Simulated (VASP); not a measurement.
# InP (P6_3mc) in VASP: settings compared

The runs below take InP through equation of state, with PBE, PBEsol.

Everything below comes from runs of VASP 6.6.1. Logs are shortened: lines on timing, memory, paths and dates and some standing lists are left out, and cuts for length are marked.

### 1 Starting point

The structure is hexagonal, space group P6_3mc (No. 186). The conventional cell has a = 4.168 Å, b = 4.168 Å, c = 6.840 Å, α = 90.00°, β = 90.00°, γ = 120.00°. Around In (site symmetry 3m) lie 4 P at 2.55 to 2.56 Å. P (site symmetry 3m) is surrounded by 4 In at 2.55 to 2.56 Å.

Measurements of this composition are mostly on another form, of space group No. 216.

### 2 Equation of state, PBE, 24.18 Å³/atom (volume scaled by 0.94)

The input, INCAR:

```
  ALGO = Normal
  EDIFF = 1E-7
  ENCUT = 520
  GGA = PE
  ISIF = 2
  ISMEAR = -1
  LASPH = T
  LCHARG = F
  LREAL = F
  LWAVE = F
  NBANDS = 26
  NELM = 80
  PREC = Accurate
  SIGMA = 0.05
```

The input, KPOINTS:

```
k-points
0
Gamma
  7 7 4
```

The input, POSCAR:

```
InP
1.0
    4.0830232956      0.0000000000      0.0000000000
   -2.0415116477      3.5360018982      0.0000000000
    0.0000000000      0.0000000000      6.7003592563
In P
2 2
Direct
    0.3333333333      0.6666666667      0.0001962500
    0.6666666667      0.3333333333      0.5001962500
    0.3333333333      0.6666666667      0.3748047500
    0.6666666667      0.3333333333      0.8748047500
```

Potentials or basis: VASP PAW PBE potentials, release 64 (In_d, P).

The run is started by

```sh
$ cat potpaw_PBE.64/In_d/POTCAR potpaw_PBE.64/P/POTCAR > POTCAR
$ mpirun -np 1 vasp_std > vasp.out
```

OUTCAR:

```text
EDIFF = 1E-7
   ENCUT = 520
   GGA = PE
   ISIF = 2
   ISMEAR = -1
   LASPH = T
   LREAL = F
   NELM = 80
   PREC = Accurate

 ion  position               nearest neighbor table
   1  0.333  0.667  0.000-   4 2.50   4 2.50   4 2.50   3 2.51
   2  0.667  0.333  0.500-   3 2.50   3 2.50   3 2.50   4 2.51
   3  0.333  0.667  0.375-   2 2.50   2 2.50   2 2.50   1 2.51
   4  0.667  0.333  0.875-   1 2.50   1 2.50   1 2.50   2 2.51

  LATTYP: Found a hexagonal cell.
 ALAT       =     4.0830232956
 C/A-ratio  =     1.6410289071

  Lattice vectors:

 A1 = (   4.0830232956,   0.0000000000,   0.0000000000)
 A2 = (  -2.0415116477,   3.5360018982,   0.0000000000)
 A3 = (   0.0000000000,   0.0000000000,   6.7003592563)

Analysis of symmetry for initial positions (statically):
=====================================================================
 Subroutine PRICEL returns:
 Original cell was already a primitive cell.

 Routine SETGRP: Setting up the symmetry group for a
 hexagonal supercell.

 Subroutine GETGRP returns: Found 12 space group operations
 (whereof  6 operations were pure point group operations)
 out of a pool of 24 trial point group operations.

The static configuration has the point symmetry C_3v.
 The point group associated with its full space group is C_6v.

Analysis of symmetry for dynamics (positions and initial velocities):
=====================================================================
 Subroutine PRICEL returns:
 Original cell was already a primitive cell.

 Routine SETGRP: Setting up the symmetry group for a
 hexagonal supercell.

 Subroutine GETGRP returns: Found 12 space group operations
 (whereof  6 operations were pure point group operations)
 out of a pool of 24 trial point group operations.

The dynamic configuration has the point symmetry C_3v.
 The point group associated with its full space group is C_6v.

 Subroutine INISYM returns: Found 12 space group operations
 (whereof  6 operations are pure point group operations),
 and found     1 'primitive' translations

----------------------------------------------------------------------------------------

                                     Primitive cell

  volume of cell :      96.7370

  direct lattice vectors                    reciprocal lattice vectors
     4.083023296  0.000000000  0.000000000     0.244916555  0.141402639  0.000000000
    -2.041511648  3.536001898  0.000000000     0.000000000  0.282805278  0.000000000
     0.000000000  0.000000000  6.700359256     0.000000000  0.000000000  0.149245729

  length of vectors
     4.083023296  4.083023296  6.700359256     0.282805278  0.282805278  0.149245729

  position of ions in fractional coordinates (direct lattice)
     0.333333333  0.666666667  0.000196250
     0.666666667  0.333333333  0.500196250
     0.333333333  0.666666667  0.374804750
     0.666666667  0.333333333  0.874804750

  ion indices of the primitive-cell ions
   primitive index   ion index
                 1           1
                 2           2
                 3           3
                 4           4

----------------------------------------------------------------------------------------

 KPOINTS: k-points

Automatic generation of k-mesh.
 Grid dimensions read from file:
 generate k-points for:    7    7    4

 Generating k-lattice:

  Cartesian coordinates                     Fractional coordinates (reciprocal lattice)
     0.034988079  0.020200377  0.000000000     0.142857143  0.000000000  0.000000000
     0.000000000  0.040400754  0.000000000     0.000000000  0.142857143  0.000000000
     0.000000000  0.000000000  0.037311432     0.000000000  0.000000000  0.250000000

  Length of vectors
     0.040400754  0.040400754  0.037311432

  Shift w.r.t. Gamma in fractional coordinates (k-lattice)
     0.000000000  0.000000000  0.000000000

 Subroutine IBZKPT returns following result:
 ===========================================

 Found     24 irreducible k-points:

 Following reciprocal coordinates:
            Coordinates               Weight
  0.000000  0.000000  0.000000      1.000000
  0.142857  0.000000  0.000000      6.000000
  0.285714  0.000000  0.000000      6.000000
  0.428571  0.000000  0.000000      6.000000
  0.142857  0.142857  0.000000      6.000000
  0.285714  0.142857  0.000000     12.000000
[... 16 lines left out ...]
  0.428571  0.142857  0.500000      6.000000
  0.285714  0.285714  0.500000      6.000000
   k-points           NKPTS =     24   k-points in BZ     NKDIM =     24   number of bands    NBANDS=     26
   number of dos      NEDOS =    301   number of ions     NIONS =      4
   total plane-waves  NPLWV =  45000
   dimension x,y,z NGX =    30 NGY =   30 NGZ =   50
   dimension x,y,z NGXF=    60 NGYF=   60 NGZF=  100
   ions per type =               2   2
   NGX,Y,Z   is equivalent  to a cutoff of  12.21, 12.21, 12.41 a.u.
   NGXF,Y,Z  is equivalent  to a cutoff of  24.43, 24.43, 24.81 a.u.
 SYSTEM =  unknown system
   PREC   = accura    normal or accurate (medium, high low for compatibility)
   ISTART =      0    job   : 0-new  1-cont  2-samecut
   ICHARG =      2    charge: 1-file 2-atom 10-const
   ISPIN  =      1    spin polarized calculation?
   LNONCOLLINEAR =      F non collinear calculations
   LSORBIT =      F    spin-orbit coupling
   LASPH  =      T    aspherical Exc in radial PAW
   ENCUT  =  520.0 eV  38.22 Ry    6.18 a.u.   7.59  7.59 12.46*2*pi/ulx,y,z
   NELM   =     80;   NELMIN=  2; NELMDL= -5     # of ELM steps
   EDIFF  = 0.1E-06   stopping-criterion for ELM
   LREAL  =      F    real-space projection
   EDIFFG = 0.1E-05   stopping-criterion for IOM
   NSW    =      0    number of steps for IOM
   IBRION =     -1    ionic relax: 0-MD 1-quasi-New 2-CG
   NFREE  =      0    steps in history (QN), initial steepest desc. (CG)
   ISIF   =      2    stress and relaxation
   ISYM   =      2    0-nonsym 1-usesym 2-fastsym
   POTIM  = 0.5000    time-step for ionic-motion
   TEBEG  =    0.0;   TEEND  =   0.0 temperature during run
   PSTRESS=    0.0 pullay stress
   NELECT =      36.0000    total number of electrons
   NUPDOWN=      -1.0000    fix difference up-down
   EMIN   =  10.00;   EMAX   =-10.00  energy-range for DOS
   EFERMI =   0.00;   METHOD = LEGACY
   ISMEAR =    -1;   SIGMA  =   0.05  broadening in eV -4-tet -1-fermi 0-gaus
   EFERMI_NEDOS =   21; number of points for ismear=-14 and -15
   IALGO  =     38    algorithm
   IMIX   =      4    mixing-type and parameters
     AMIX     =   0.40;   BMIX     =  1.00
     AMIX_MAG =   1.60;   BMIX_MAG =  1.00
  volume/ion in A,a.u.               =      24.18       163.20
  Fermi-wavevector in a.u.,A,eV,Ry     =   1.177547  2.225241 18.866063  1.386617
  Thomas-Fermi vector in A             =   2.313891
   LORBIT       =      0    0 simple, 1 ext, 2 COOP (PROOUT), +10 PAW based schemes
   GGA     = PE    functional components
   LHFCALC =     F    Hartree Fock is set to
   AEXX    =    0.0000 exact exchange contribution
   IVDW    =     0    specifies the selected vdW correction
   LEPSILON=     F    determine dielectric tensor
   LRPA    =     F    only Hartree local field effects (RPA)
 non-spin polarized calculation
  energy-cutoff  :      520.00
  volume of cell :       96.74
 maximum number of plane-waves:      2629
   NGX = 15   NGY = 15   NGZ = 25

 number of electron      36.0000025 magnetization

 Free energy of the ion-electron system (eV)
  ---------------------------------------------------
  ext. energy  EPLUGINS =         0.00000000
  ---------------------------------------------------
  free energy    TOTEN  =       -16.62048303 eV

  energy without entropy =      -16.62048227  energy(sigma->0) =      -16.62048265

 E-fermi :   6.2033     XC(G=0):  -9.4549

 val. band max:        5.6813383510   @ k =   0.0000   0.0000   0.0000
 cond. band min:       6.6846166600   @ k =   0.0000   0.0000   0.0000
 fundamental gap:      1.0032783090
 Fermi energy:         6.2033156731

 k-point     1 :       0.0000    0.0000    0.0000
  band No.  band energies     occupation
      1      -8.7804      2.00000
      2      -8.6376      2.00000
      3      -8.6295      2.00000
      4      -8.6295      2.00000
      5      -8.6036      2.00000
      6      -8.6036      2.00000
[... 18 lines left out ...]
     25      11.1914      0.00000
     26      13.4705      0.00000

 k-point     2 :       0.1429    0.0000    0.0000
  band No.  band energies     occupation
      1      -8.7920      2.00000
      2      -8.6618      2.00000
      3      -8.6262      2.00000
      4      -8.6183      2.00000
      5      -8.5901      2.00000
      6      -8.5891      2.00000
[... 18 lines left out ...]
     25      11.8355      0.00000
     26      12.2579      0.00000

 k-point     3 :       0.2857    0.0000    0.0000
  band No.  band energies     occupation
      1      -8.8192      2.00000
      2      -8.7267      2.00000
      3      -8.6063      2.00000
      4      -8.5988      2.00000
      5      -8.5582      2.00000
      6      -8.5576      2.00000
[... 18 lines left out ...]
     25      12.5967      0.00000
     26      12.7746      0.00000

 k-point     4 :       0.4286    0.0000    0.0000
  band No.  band energies     occupation
      1      -8.8402      2.00000
      2      -8.7759      2.00000
      3      -8.5926      2.00000
      4      -8.5896      2.00000
      5      -8.5358      2.00000
      6      -8.5311      2.00000
[... 18 lines left out ...]
     25      13.0887      0.00000
     26      14.5348      0.00000
[... 496 lines left out ...]
      1      -8.7929      2.00000
      2      -8.7929      2.00000
      3      -8.5778      2.00000
      4      -8.5778      2.00000
      5      -8.5641      2.00000
      6      -8.5641      2.00000
[... 18 lines left out ...]
     25      12.3067      0.00000
     26      12.3067      0.00000

 k-point    23 :       0.4286    0.1429    0.5000
  band No.  band energies     occupation
      1      -8.8072      2.00000
      2      -8.8072      2.00000
      3      -8.5703      2.00000
      4      -8.5703      2.00000
      5      -8.5602      2.00000
      6      -8.5602      2.00000
[... 18 lines left out ...]
     25      13.5485      0.00000
     26      13.5485      0.00000

 k-point    24 :       0.2857    0.2857    0.5000
  band No.  band energies     occupation
      1      -8.8023      2.00000
      2      -8.8023      2.00000
      3      -8.5682      2.00000
      4      -8.5682      2.00000
      5      -8.5606      2.00000
      6      -8.5606      2.00000
[... 18 lines left out ...]
     25      12.5507      0.00000
     26      12.5507      0.00000

------------------------ aborting loop because EDIFF is reached ----------------------------------------

  FORCE on cell =-STRESS in cart. coord.  units (eV):
  Direction    XX          YY          ZZ          XY          YZ          ZX
  --------------------------------------------------------------------------------------
  -------------------------------------------------------------------------------------
  Total        3.9002318      3.9002318      3.9159325      0.0000000      0.0000000      0.0000000
  in kB       64.5964368     64.5964368     64.8564748      0.0000000      0.0000000      0.0000000
  external PRESSURE =      64.6831161 kB  Pullay stress =       0.0000000 kB

 VOLUME and BASIS-vectors are now :
 -----------------------------------------------------------------------------
  energy-cutoff  :      520.00
  volume of cell :       96.74
      direct lattice vectors                 reciprocal lattice vectors
     4.083023296  0.000000000  0.000000000     0.244916555  0.141402639  0.000000000
    -2.041511648  3.536001898  0.000000000     0.000000000  0.282805278  0.000000000
     0.000000000  0.000000000  6.700359256     0.000000000  0.000000000  0.149245729

 POSITION                                       TOTAL-FORCE (eV/Angst)
 -----------------------------------------------------------------------------------
     -0.00000      2.35733      0.00131         0.000000     -0.000000      0.016110
      2.04151      1.17867      3.35149        -0.000000      0.000000      0.016110
     -0.00000      2.35733      2.51133        -0.000000      0.000000     -0.016110
      2.04151      1.17867      5.86151         0.000000      0.000000     -0.016110
 -----------------------------------------------------------------------------------
    total drift:                                0.000000      0.000000     -0.000351

  FREE ENERGIE OF THE ION-ELECTRON SYSTEM (eV)
  ---------------------------------------------------
  free  energy   TOTEN  =       -16.6204830328 eV

  energy  without entropy=      -16.6204822747  energy(sigma->0) =      -16.62048265
```

Run time: 38 s. Hardware: 1 thread of AMD EPYC 9R45 (Zen 5), shared host; peak memory 0.18 GiB.

Results:

```
Free energy            : -16.6205 eV
Pressure               : 6.5 GPa
Largest force          : 0.016 eV/Å
Band gap on the k mesh : 1.00 eV, direct
```

Caveat: spin-orbit coupling is left out, which moves the levels of the heavy elements; an odd mesh through Γ misses points on the zone boundary, where band edges often lie.

### 3 Equation of state, PBE, 24.70 Å³/atom (volume scaled by 0.96)

The input, INCAR:

```
SYSTEM = InP
PREC = Accurate ; ENCUT = 520
EDIFF = 1E-7 ; ISMEAR = -1
SIGMA = 0.05 ; LREAL = .False.
LASPH = .True. ; NELM = 100
ALGO = Normal ; ISIF = 2
LWAVE = .False. ; LCHARG = .False.
GGA = PE ; NBANDS = 26
```

The input, KPOINTS:

```
regular mesh
0
Gamma
  7 7 4
  0 0 0
```

The input, POSCAR:

```
InP
1.0
    4.1117779281      0.0000000000      0.0000000000
   -2.0558889640      3.5609041404      0.0000000000
    0.0000000000      0.0000000000      6.7475464396
In P
2 2
Direct
    0.3333333333      0.6666666667      0.0001962500
    0.6666666667      0.3333333333      0.5001962500
    0.3333333333      0.6666666667      0.3748047500
    0.6666666667      0.3333333333      0.8748047500
```

Potentials or basis: VASP PAW PBE potentials, release 64 (In_d, P).

The run is started by

```sh
$ cat potpaw_PBE.64/In_d/POTCAR potpaw_PBE.64/P/POTCAR > POTCAR
$ mpirun -np 1 vasp_std > vasp.out
```

It took 43 s on 1 thread of AMD EPYC 9R45 (Zen 5), shared host; peak memory 0.2 GiB.

It converged, with:

```
Free energy            : -16.6925 eV
Pressure               : 4.7 GPa
Largest force          : 0.010 eV/Å
Band gap on the k mesh : 0.88 eV, direct
```

Caveat: spin-orbit coupling is left out, which moves the levels of the heavy elements.

### 4 Equation of state, PBE, 25.21 Å³/atom (volume scaled by 0.98)

The input, INCAR:

```
PREC = Accurate
ENCUT = 520
EDIFF = 1E-7
ISMEAR = -1
SIGMA = 0.05
LREAL = False
LASPH = True
NELM = 80
ALGO = Normal
ISIF = 2
LWAVE = False
LCHARG = False
GGA = PE
NBANDS = 26
```

The input, KPOINTS:

```
regular mesh
0
Gamma
  7 7 4
```

The input, POSCAR:

```
InP
1.0
    4.1401359134      0.0000000000      0.0000000000
   -2.0700679567      3.5854628761      0.0000000000
    0.0000000000      0.0000000000      6.7940827132
In P
2 2
Direct
    0.3333333333      0.6666666667      0.0001962500
    0.6666666667      0.3333333333      0.5001962500
    0.3333333333      0.6666666667      0.3748047500
    0.6666666667      0.3333333333      0.8748047500
```

The run is started by

```sh
$ cat potpaw_PBE.64/In_d/POTCAR potpaw_PBE.64/P/POTCAR > POTCAR
$ mpirun -np 1 vasp_std > vasp.out
```

It took 46 s on 1 thread of AMD EPYC 9R45 (Zen 5), shared host; peak memory 0.21 GiB.

The run converged. Its results:

```
Free energy            : -16.7431 eV
Pressure               : 3.1 GPa
Largest force          : 0.005 eV/Å
Band gap on the k mesh : 0.77 eV, direct
```

Caveat: spin-orbit coupling is left out, which moves the levels of the heavy elements.

### 5 Equation of state, PBE, 26.24 Å³/atom (volume scaled by 1.02)

The input, INCAR:

```
SYSTEM = InP
PREC = Accurate
ENCUT = 520
EDIFF = 1E-7
ISMEAR = -1
SIGMA = 0.05
LREAL = .False.
LASPH = .True.
NELM = 80
ALGO = Normal
ISIF = 2
LWAVE = .False.
LCHARG = .False.
GGA = PE
NBANDS = 26
```

The input, KPOINTS:

```
regular mesh
0
Gamma
  7 7 4
  0 0 0
```

The input, POSCAR:

```
InP
1.0
    4.1957148396      0.0000000000      0.0000000000
   -2.0978574197      3.6335956381      0.0000000000
    0.0000000000      0.0000000000      6.8852893376
In P
2 2
Direct
    0.3333333333      0.6666666667      0.0001962500
    0.6666666667      0.3333333333      0.5001962500
    0.3333333333      0.6666666667      0.3748047500
    0.6666666667      0.3333333333      0.8748047500
```

The run is started by

```sh
$ cat potpaw_PBE.64/In_d/POTCAR potpaw_PBE.64/P/POTCAR > POTCAR
$ mpirun -np 1 vasp_std > vasp.out
```

Wall time 43 s (1 thread of AMD EPYC 9R45 (Zen 5), shared host); peak memory 0.21 GiB.

It converged, with:

```
Free energy            : -16.7883 eV
Pressure               : 0.4 GPa
Largest force          : 0.004 eV/Å
Band gap on the k mesh : 0.54 eV, direct
```

Caveat: spin-orbit coupling is left out, which moves the levels of the heavy elements.

### 6 Equation of state, PBE, 26.76 Å³/atom (volume scaled by 1.04)

The input, INCAR:

```
SYSTEM = InP
PREC = Accurate
ENCUT = 520
EDIFF = 1E-7
ISMEAR = -1
SIGMA = 0.05
LREAL = .FALSE.
LASPH = .TRUE.
NELM = 60
ALGO = Normal
ISIF = 2
LWAVE = .FALSE.
LCHARG = .FALSE.
GGA = PE
NBANDS = 26
```

The input, KPOINTS:

```
regular mesh
0
G
  7 7 4
  0 0 0
```

The input, POSCAR:

```
InP
1.0
    4.2229605046      0.0000000000      0.0000000000
   -2.1114802522      3.6571910761      0.0000000000
    0.0000000000      0.0000000000      6.9300002615
In P
2 2
Direct
    0.3333333333      0.6666666667      0.0001962500
    0.6666666667      0.3333333333      0.5001962500
    0.3333333333      0.6666666667      0.3748047500
    0.6666666667      0.3333333333      0.8748047500
```

Potentials or basis: VASP PAW PBE potentials, release 64 (In_d, P).

The run is started by

```sh
$ cat potpaw_PBE.64/In_d/POTCAR potpaw_PBE.64/P/POTCAR > POTCAR
$ mpirun -np 1 vasp_std > vasp.out
```

Wall time 38 s (1 thread of AMD EPYC 9R45 (Zen 5), shared host); peak memory 0.21 GiB.

Results (log left out):

| Item | Value |
| --- | --- |
| Free energy | -16.7867 eV |
| Pressure | -0.7 GPa |
| Largest force | 0.008 eV/Å |
| Band gap on the k mesh | 0.43 eV, direct |

Caveat: spin-orbit coupling is left out, which moves the levels of the heavy elements.

### 7 Equation of state, PBE, 27.27 Å³/atom (volume scaled by 1.06)

The input, INCAR:

```
SYSTEM = InP
ALGO = Normal
EDIFF = 1E-7
ENCUT = 520
GGA = PE
ISIF = 2
ISMEAR = -1
LASPH = .TRUE.
LCHARG = .FALSE.
LREAL = .FALSE.
LWAVE = .FALSE.
NBANDS = 26
NELM = 60
PREC = Accurate
SIGMA = 0.05
```

The input, KPOINTS:

```
k-points
0
G
  7 7 4
  0 0 0
```

The input, POSCAR:

```
InP
1.0
    4.2498590674      0.0000000000      0.0000000000
   -2.1249295336      3.6804859148      0.0000000000
    0.0000000000      0.0000000000      6.9741415806
In P
2 2
Direct
    0.3333333333      0.6666666667      0.0001962500
    0.6666666667      0.3333333333      0.5001962500
    0.3333333333      0.6666666667      0.3748047500
    0.6666666667      0.3333333333      0.8748047500
```

The run is started by

```sh
$ cat potpaw_PBE.64/In_d/POTCAR potpaw_PBE.64/P/POTCAR > POTCAR
$ mpirun -np 1 vasp_std > vasp.out
```

Run time: 39 s. Hardware: 1 thread of AMD EPYC 9R45 (Zen 5), shared host; peak memory 0.21 GiB.

The run converged. Its results:

```
Free energy            : -16.7714 eV
Pressure               : -1.7 GPa
Largest force          : 0.011 eV/Å
Band gap on the k mesh : 0.33 eV, direct
```

Caveat: spin-orbit coupling is left out, which moves the levels of the heavy elements.

### 8 Equation of state, PBE

Potentials or basis: VASP PAW PBE potentials, release 64 (In_d, P).

No new run: the results of the series are fitted here.

Results:

| Item | Value |
| --- | --- |
| Equilibrium volume | 26.44 Å³/atom |
| Bulk modulus at fixed shape and positions | 59 GPa |
| Pressure derivative of the bulk modulus | 4.6 |

Energy against volume, from the lowest point:
| volume (Å³/atom) | energy (meV/atom) |
| --- | --- |
| 24.184 | 41.94 |
| 24.699 | 23.93 |
| 25.213 | 11.30 |
| 25.728 | 3.48 |
| 26.242 | 0.00 |
| 26.757 | 0.39 |
| 27.272 | 4.23 |

Caveat: the cell was scaled at fixed shape and fractional positions, which overstates the stiffness of a crystal with free parameters, most of all of layers and chains.

(Continued in part 2 of 2.)
